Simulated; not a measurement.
# Ti3Nb: energy from the work of forces and stress

```yaml
crystal:
  lattice:
    - [4.13343, 0.00000, 0.00000]
    - [0.00000, 4.13343, 0.00000]
    - [0.00000, 0.00000, 4.13343]
  atoms:
    - { symbol: Ti, position: [0.00000, 0.50000, 0.50000] }
    - { symbol: Ti, position: [0.50000, 0.00000, 0.50000] }
    - { symbol: Ti, position: [0.50000, 0.50000, 0.00000] }
    - { symbol: Nb, position: [0.00000, 0.00000, 0.00000] }
```

These are results of DFT r2SCAN, scalar-relativistic, plane waves, PAW, not measurements.

Plane waves to 500 eV, a k mesh through Γ of 10×10×10 on the computed 4-atom cell and Gaussian smearing (0.10 eV); no spin polarisation.

At the start the stress (GPa, compression positive, xx yy zz yz xz xy) is -0.63 -0.63 -0.63 0.00 0.00 0.00 and all forces are under 0.005 eV/Å. Each variant moves atoms by u and then strains the cell by ε, so an atom ends at (r + u)(1 + ε); shears are tensor components, each standing twice in ε. The starting volume is 70.62 Å³.

Variant 1: no strain, moves (Å) Ti3 (-0.034, -0.222, 0.019). There the stress is -0.05 1.00 -0.34 -0.02 -0.01 0.02 GPa and the forces (eV/Å) are Ti1 (-0.10, 0.09, 0.06); Ti2 (0.01, -0.68, 0.06); Ti3 (0.22, 1.45, -0.12); Nb4 (-0.13, -0.86, 0.00).

Variant 2: strain (xx yy zz yz xz xy, %) 2.76 2.76 2.76 0.00 0.00 0.00. There the stress is -9.46 -9.46 -9.46 0.00 0.00 0.00 GPa.

Variant 3: no strain, moves (Å) Ti1 (0.090, 0.000, 0.000). There the stress is -0.24 -0.68 -0.68 0.00 0.00 0.00 GPa and the forces (eV/Å) are Ti1 (-0.52, 0.00, 0.00); Ti2 (0.27, 0.00, 0.00); Ti3 (0.27, 0.00, 0.00); Nb4 (-0.02, 0.00, 0.00).

Variant 4: strain (xx yy zz yz xz xy, %) -0.80 -0.80 -0.80 0.00 0.00 0.00. There the stress is 2.47 2.47 2.47 0.00 0.00 0.00 GPa.

Estimate each change of free energy from forces and stresses by the trapezoid rule along the path (r + tu)(1 + tε), t from 0 to 1, and compare with the computed change.

The derivative of the energy along the path is −F·u(1 + tε) for the atoms and −V σ(1 + tε)⁻¹ : ε for the cell, with F, σ and V taken at t (σ positive in compression; 1 eV/Å³ = 160.2 GPa). Averaging t = 0 and t = 1 gives, in meV per atom:
```csv
variant,work on atoms,work on cell,sum,computed
1,41.5,0.0,41.5,40.4
2,0.0,48.5,48.5,50.0
3,5.9,0.0,5.9,5.8
4,0.0,2.4,2.4,2.4
```

The rule is exact for a quadratic energy surface and overshoots a term ct³ by c/2, so the difference between the last two columns measures the net anharmonic part along the path (terms of opposite sign can cancel, and the finite basis adds a little): 1 to 3 % here.

Time and hardware: 5 timed runs behind this (r2SCAN single point; inputs of 4 atoms) took 10 s to 2.8 min of wall time each (median 17 s), on one thread (processor not recorded). The program was a development build.
